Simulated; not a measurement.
Runs of the program on CrPdO2. The structure is trigonal, space group R-3m (No. 166). Conventional cell: a = 2.944 Å, b = 2.944 Å, c = 18.058 Å, α = 90.00°, β = 90.00°, γ = 120.00°. Around Pd (site symmetry -3m) lie 2 O at 2.01 Å. Cr (site symmetry -3m) has 6 O at 1.97 Å as nearest neighbours. O (site symmetry 3m) is surrounded by 3 Cr at 1.97 Å and 1 Pd at 2.01 Å. The cell is a database's computed one.

```csv
task,level,cell,smearing,gap on the mesh (eV),pressure (GPa),moment (μB),relaxed volume (Å³/atom),largest force (eV/Å)
relaxation of cell and atoms,BLYP,relaxed,fermi-dirac 0.05 eV,-,0.0,2.81,12.02,-
relaxation of cell and atoms,revPBE,relaxed,fermi-dirac 0.05 eV,-,0.0,2.82,(a),-
single point,PBE,as given,gaussian 0.022 eV,none,3.7,2.80,-,0.15
single point,PBE,as given,gaussian 0.019 eV,none,3.7,2.80,-,0.15
single point,PBE,as given,gaussian 0.013 eV,none,3.7,2.80,-,0.15
```

Alike in all rows: potentials or basis built-in PAW; spin collinear, ferromagnetic start; k mesh 10 × 10 × 10; cutoff (eV) 420.

Fill in the values left out.

(a) 11.80.

Caveats: a cell with one magnetic atom can't hold antiferromagnetic order, which such compounds often take; semilocal functionals often make such compounds metallic where correlation or magnetic order opens a gap, which also shifts bond lengths (some runs); the plane-wave basis is chosen anew once the cell has moved, so the energies of steps on either side of that aren't comparable (some runs); the PAW data sets come from PBE, with cores solved anew for the run's functional, which leaves a small shift of forces and pressure (some runs).

A k mesh can miss the band edges, and the runs leave out spin-orbit coupling on Pd.

A gap of «none» marks a metal or a gap under the smearing width.

Wall-clock times with 4 atoms in the input: PBE single point (3 runs), 7.9 to 10 s each on 2 threads of Intel Xeon Platinum 8488C (Sapphire Rapids); revPBE cell relaxation, 30 s on 2 threads of Intel Xeon 6975P-C (Granite Rapids); BLYP cell relaxation, 35 s on 2 threads of Intel Xeon 6975P-C (Granite Rapids). Launch command: `dft run input.yaml --threads 2 --pin off --max-ram 5632MiB --backend cpu --events-out ev --progress --plain --runs-dir out`. This isn't a like-for-like benchmark. The hosts were shared with other jobs. The program was a development build.
